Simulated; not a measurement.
**AgI: deformation potentials from a series**

```xyz
4
Lattice="4.5800 0.0000 0.0000 0.0000 4.5800 0.0000 0.0000 0.0000 6.0000" Properties=species:S:1:pos:R:3 pbc="T T T"
Ag    0.0000    0.0000    0.0000
Ag    2.2900    2.2900    0.0000
I     2.2900    0.0000    1.8000
I     0.0000    2.2900    4.2000
```

Atoms are numbered in the order listed.

The conventional cell has a = 4.580 Å, b = 4.580 Å, c = 6.000 Å, α = 90.00°, β = 90.00°, γ = 90.00°. Ag (atom 1) has 4 I at 2.91 Å and 4 Ag at 3.24 Å as nearest neighbours. I (atom 3) has 4 Ag at 2.91 Å as nearest neighbours.

The cell comes from COD entry 1509387, which wasn't checked; take it as a given geometry.

No spin–orbit coupling, which matters for the heavy atoms here.

All numbers below come from an electronic-structure code, DFT, LDA, all-electron LAPW, scalar-relativistic.

Sampling and basis: a Γ-centred 6×6×5 k mesh, Fermi–Dirac smearing of 0.02 eV, basis error target 1 meV/atom, no spin polarisation.

The cell is scaled evenly. Fractional coordinates are held (clamped ions).

Only quantities that a quadratic follows smoothly over the whole series are listed; rougher ones are left out.

```
ln(V/Vcell)  direct gap at Γ (eV)  smallest gap on mesh and path (eV)
    -0.0619                 1.047                               1.047
    -0.0202                 1.060                               1.060
    -0.0101                 1.063                               1.063
     0.0000                 1.066                               1.066
     0.0100                 1.070                               1.070
     0.0198                 1.073                               1.073
     0.0392                 1.080                               1.080
     0.0583                 1.087                               1.087
```

Question: Fit the series and give the slopes at zero strain.

Answer: Least-squares fits y = p0 + p1 x + p2 x² to the rows give direct gap at Γ (eV): p1 = 0.334, p2 = 0.35; smallest gap on mesh and path (eV): p1 = 0.334, p2 = 0.35. So dEg/dln V = 0.3 eV for the direct gap at Γ, the fundamental gap of this crystal. Semilocal gaps are too small, but their slopes carry over better.

Question: One run, at ln(V/Vcell) = -0.0408, is withheld. Predict its row.

Answer: The fits give 1.053, 1.053; the run gave 1.053, 1.053.

Time and hardware: 9 timed runs behind this (inputs of 4 atoms) took 49 s to 1.9 min of wall time each (median 53 s), on one thread of Arm Neoverse V1 or Intel Xeon Platinum 8259CL (Skylake/Cascade Lake). Launch command: `dft run input.yaml --threads 1 --pin off --max-ram 4096MiB --backend cpu --events-out ev --progress --plain --runs-dir out`. The hosts were shared, and the program was a development build.
